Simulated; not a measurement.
A first try at band-curvature effective masses by finite differences of SnI2, space group P4_2/mnm, using the program through its Python package.

Script `sni2.py`:
```python
import logging
import sys

import dft
import numpy as np

logging.basicConfig(stream=sys.stdout, format="%(levelname)s:%(name)s:%(message)s")
log = logging.getLogger("calc")
log.setLevel(logging.INFO)


def main() -> None:
    vectors = np.array([
        [7.583879, 0.0, 0.0],
        [0.0, 7.583879, 0.0],
        [0.0, 0.0, 4.619458],
    ])
    sni2 = (
        dft.Lattice.of(vectors)
        .atom("Sn", [0.0, 0.0, 0.0])
        .atom("Sn", [0.5, 0.5, 0.5])
        .atom("I", [0.295975, 0.295975, 0.0])
        .atom("I", [0.704025, 0.704025, 0.0])
        .atom("I", [0.795975, 0.204025, 0.5])
        .atom("I", [0.204025, 0.795975, 0.5])
    )

    job = (
        sni2.calculation()
        .basis(40)
        .kpoints(4)
        .scf(tolerance=1e-09, max_iterations=90)
        .functional("pbesol")
        .occupations("fixed")
    )
    outcome = job.band_table().run(threads=1, pin="off")
    data = outcome.report
    levels = np.array(data["eigenvalues_ev"])
    filled = round(data["n_electrons"] / 2)
    edges = {"top filled band": (filled - 1, levels[:, filled - 1].argmax()), "lowest empty band": (filled, levels[:, filled].argmin())}
    gap = levels[:, filled].min() - levels[:, filled - 1].max()
    log.info(f"gap on the mesh {gap:.3f} eV")
    if gap <= 0.05:
        log.info("no gap: band-edge masses have no meaning here")
        edges = {}
    reciprocal = 2 * np.pi * np.linalg.inv(outcome.lattice.cell_ang).T
    step = 0.006  # 1/A

    pairs = [(0, 1), (0, 2), (1, 2)]
    moves = [sign * axis for axis in np.eye(3) for sign in (-1, 1)]
    moves += [s1 * np.eye(3)[i] + s2 * np.eye(3)[j] for i, j in pairs for s1 in (1, -1) for s2 in (1, -1)]
    for name, (band, index) in edges.items():
        together = int(np.sum(np.abs(levels[index] - levels[index, band]) < 2e-3))
        print(name, "at k =", np.round(data["kpoints_frac"][index], 4), f"E = {levels[index, band]:.4f} eV, degeneracy {together}")
        centre = np.array(data["kpoints_frac"][index]) @ reciprocal
        points = [centre] + [centre + step * move for move in moves]
        table = job.band_structure(points, intervals=1, cartesian=True).run(threads=1, pin="off").band_structure().channels[0].eigenvalues_ev
        if together > 1:
            level = np.flatnonzero(np.abs(levels[index] - levels[index, band]) < 2e-3)
            along = (table[1, level] + table[2, level] - 2 * table[0, level]) / step ** 2
            print("  degenerate level, no single mass tensor; masses of its branches along x:", np.round(7.61996 / along, 3), "m_e")
            continue
        e = table[:, band]
        hessian = np.diag((e[1:7:2] + e[2:7:2] - 2 * e[0]) / step ** 2)
        for (i, j), (pp, pm, mp, mm) in zip(pairs, e[7:].reshape(3, 4)):
            hessian[i, j] = hessian[j, i] = (pp - pm - mp + mm) / (4 * step ** 2)
        curvatures, axes = np.linalg.eigh(hessian)
        slope = (e[2:7:2] - e[1:7:2]) / (2 * step)
        print("  slope (eV A):", np.round(slope, 3) + 0.0, "" if np.abs(slope).max() < 0.05 else "- no extremum here, so these are local curvatures and no band-edge masses")
        for curvature, axis in zip(curvatures, axes.T):
            print(f"  principal mass {7.61996 / curvature:8.3f} m_e along", np.round(axis, 2) + 0.0)


if __name__ == "__main__":
    main()
```

```console
$ python sni2.py
DeckWarning: basis.ecutwfc = 40 eV is below the records' recommended 420 eV, and the density's cutoff is lower with it unless basis.ecutrho_ratio is high enough to keep the records' density cutoff: compare with a run at a higher cutoff
DeckWarning: basis.ecutrho_ratio 4 (ecutrho = 160 eV, dense FFT grid 16×16×10): the grid does not resolve the core-correction charge of Sn (measure 13.63 e/Å^2.5), I (0.57); warned from 0.08. The energy and each atom's force then go with where the atoms sit on the grid: on a 12-atom cubic HfO2 cell under PBE a rigid shift of all atoms moved the force on Hf by 0.18 eV/Å at 0.48, by 0.036 at 0.24 and by 0.007 at 0.11. If this deck is also warned that a cutoff or its ratio is below what is recommended, mend that before anything below. First try basis.xc_grid, which is 1 on this run (the dense grid itself), where it is not refused (2, then 3). Above 1 the core-correction charge is laid on the exchange–correlation grid, and this warning is never given, whether or not the level is enough: its absence clears nothing. Test the level that you keep as below, above all under a meta-GGA. That key's page has a check by the forces of two runs, which can only reject a level. A larger basis.ecutrho_ratio can raise measure and error alike: a --dry-run at basis.xc_grid: 1 prints this line at no cost. To test a result, follow "To test a result" on basis.ecutrho_ratio's page in the input reference, [...]
RunWarning: iter 1: σ=0 fill of 48 bands saw a band overlap (occupied 16.9581 eV > unoccupied 15.8632 eV) — on an unconverged iterate often a transient of an unconverged empty band; one that stands at the close is told there (band_overlap_at_count); if the run fails to converge, the spectrum is likely genuinely metallic at σ=0 — use a smearing of finite width or the tetrahedron method (which not every kind of run takes: see the entry of scf.occupations.method in the input reference), with at least one empty band (raise scf.n_extra_bands, or leave it out; where the count is already the smallest k-point's plane-wave count, raise basis.ecutwfc first)
Traceback (most recent call last):
  File "sni2.py", line 75, in <module>
    main()
    ~~~~^^
  File "sni2.py", line 36, in main
    outcome = job.band_table().run(threads=1, pin="off")
  ...
dft.NonConvergedError: did not converge after 90 iterations: dr2 = 2.86e-3 (threshold 1.00e-9), under the density mixer `msr1`, which `scf.mixing.algorithm: auto` chose by the deck's other keys (type `scf.mixing.algorithm: msr1` to keep it); at k-index 10, counted from 0 in this SCF's own list of k-points, the highest band that the last eigensolve's fill by count filled, 12.902185 eV, and the lowest that it left empty, 12.902185 eV, lay 1.593e-7 eV apart, the closest at any k-point: where those lie closer than the levels still move from one iteration to the next, and no symmetry of the run holds them equal, such a fill need not settle, and opposed starting moments at zero total moment, or else a narrow smearing, may settle it (`scf.occupations.method`, Limitations, in the input reference); the orbitals of its last iteration put 2.07e0 electrons in one spin orbital (not within the limit of 2 on a converged state, `one_centre_occupation`), on the Sn atom at site 1 (counted from 0), in its partial waves of l = 1; raise `scf.max_iter`, which need not help a stalled SCF, or adjust the mixing (`scf.mixing`) or, under a smearing, its width (`scf.occupations.width`, in either [...]
$ echo $?
1
```
(Warnings from the package without file and line, shortened; library frames cut from the traceback.)

What is wrong, and how is it mended?

The fault: the plane-wave cutoff is far below what the potentials need. The correction:

The script, `sni2.py`:
```python
import logging
import sys

import dft
import numpy as np

logging.basicConfig(stream=sys.stdout, format="%(levelname)s:%(name)s:%(message)s")
log = logging.getLogger("calc")
log.setLevel(logging.INFO)


def main() -> None:
    vectors = np.array([
        [7.583879, 0.0, 0.0],
        [0.0, 7.583879, 0.0],
        [0.0, 0.0, 4.619458],
    ])
    sni2 = (
        dft.Lattice.of(vectors)
        .atom("Sn", [0.0, 0.0, 0.0])
        .atom("Sn", [0.5, 0.5, 0.5])
        .atom("I", [0.295975, 0.295975, 0.0])
        .atom("I", [0.704025, 0.704025, 0.0])
        .atom("I", [0.795975, 0.204025, 0.5])
        .atom("I", [0.204025, 0.795975, 0.5])
    )

    job = (
        sni2.calculation()
        .basis(17 * dft.Ha)
        .kpoints(4)
        .scf(tolerance=1e-09, max_iterations=90)
        .functional("pbesol")
        .occupations("fixed")
    )
    outcome = job.band_table().run(threads=1, pin="off")
    data = outcome.report
    levels = np.array(data["eigenvalues_ev"])
    filled = round(data["n_electrons"] / 2)
    edges = {"top filled band": (filled - 1, levels[:, filled - 1].argmax()), "lowest empty band": (filled, levels[:, filled].argmin())}
    gap = levels[:, filled].min() - levels[:, filled - 1].max()
    log.info(f"gap on the mesh {gap:.3f} eV")
    if gap <= 0.05:
        log.info("no gap: band-edge masses have no meaning here")
        edges = {}
    reciprocal = 2 * np.pi * np.linalg.inv(outcome.lattice.cell_ang).T
    step = 0.006  # 1/A

    pairs = [(0, 1), (0, 2), (1, 2)]
    moves = [sign * axis for axis in np.eye(3) for sign in (-1, 1)]
    moves += [s1 * np.eye(3)[i] + s2 * np.eye(3)[j] for i, j in pairs for s1 in (1, -1) for s2 in (1, -1)]
    for name, (band, index) in edges.items():
        together = int(np.sum(np.abs(levels[index] - levels[index, band]) < 2e-3))
        print(name, "at k =", np.round(data["kpoints_frac"][index], 4), f"E = {levels[index, band]:.4f} eV, degeneracy {together}")
        centre = np.array(data["kpoints_frac"][index]) @ reciprocal
        points = [centre] + [centre + step * move for move in moves]
        table = job.band_structure(points, intervals=1, cartesian=True).run(threads=1, pin="off").band_structure().channels[0].eigenvalues_ev
        if together > 1:
            level = np.flatnonzero(np.abs(levels[index] - levels[index, band]) < 2e-3)
            along = (table[1, level] + table[2, level] - 2 * table[0, level]) / step ** 2
            print("  degenerate level, no single mass tensor; masses of its branches along x:", np.round(7.61996 / along, 3), "m_e")
            continue
        e = table[:, band]
        hessian = np.diag((e[1:7:2] + e[2:7:2] - 2 * e[0]) / step ** 2)
        for (i, j), (pp, pm, mp, mm) in zip(pairs, e[7:].reshape(3, 4)):
            hessian[i, j] = hessian[j, i] = (pp - pm - mp + mm) / (4 * step ** 2)
        curvatures, axes = np.linalg.eigh(hessian)
        slope = (e[2:7:2] - e[1:7:2]) / (2 * step)
        print("  slope (eV A):", np.round(slope, 3) + 0.0, "" if np.abs(slope).max() < 0.05 else "- no extremum here, so these are local curvatures and no band-edge masses")
        for curvature, axis in zip(curvatures, axes.T):
            print(f"  principal mass {7.61996 / curvature:8.3f} m_e along", np.round(axis, 2) + 0.0)


if __name__ == "__main__":
    main()
```

The mended script runs so:

Running `python sni2.py` prints:
```text
INFO:calc:gap on the mesh 1.065 eV
top filled band at k = [0.   0.   0.25] E = 4.5644 eV, degeneracy 1
  slope (eV A): [ 0.     0.    -1.275] - no extremum here, so these are local curvatures and no band-edge masses
  principal mass   -0.480 m_e along [0. 0. 1.]
  principal mass   -0.689 m_e along [ 0.45 -0.89  0.  ]
  principal mass   -0.689 m_e along [0.89 0.45 0.  ]
lowest empty band at k = [ 0.  -0.5 -0.5] E = 5.6295 eV, degeneracy 2
  degenerate level, no single mass tensor; masses of its branches along x: [0.15 0.15] m_e
```

Caveats:
- Semilocal gaps usually lie well under measured ones.
- The computed bands are complete only to about 5.1 eV above the Fermi level.
- This cell is a computed structure, which may not be the phase found in nature.
- Levels are Kohn-Sham eigenvalues on this mesh, without spin-orbit coupling.
- The masses are finite-difference curvatures at extrema found on a coarse mesh, which needn't be the true band edges; a step that is long against the gap makes them too heavy. At a valence maximum the curvature is negative (the hole mass is its size); mixed signs mark a saddle. Spin-orbit coupling is left out, and light masses scale with the Kohn-Sham gap.
- Hardware and time: 91 s on 1 thread of Arm Neoverse V1 (shared host), peak memory 0.64 GiB.
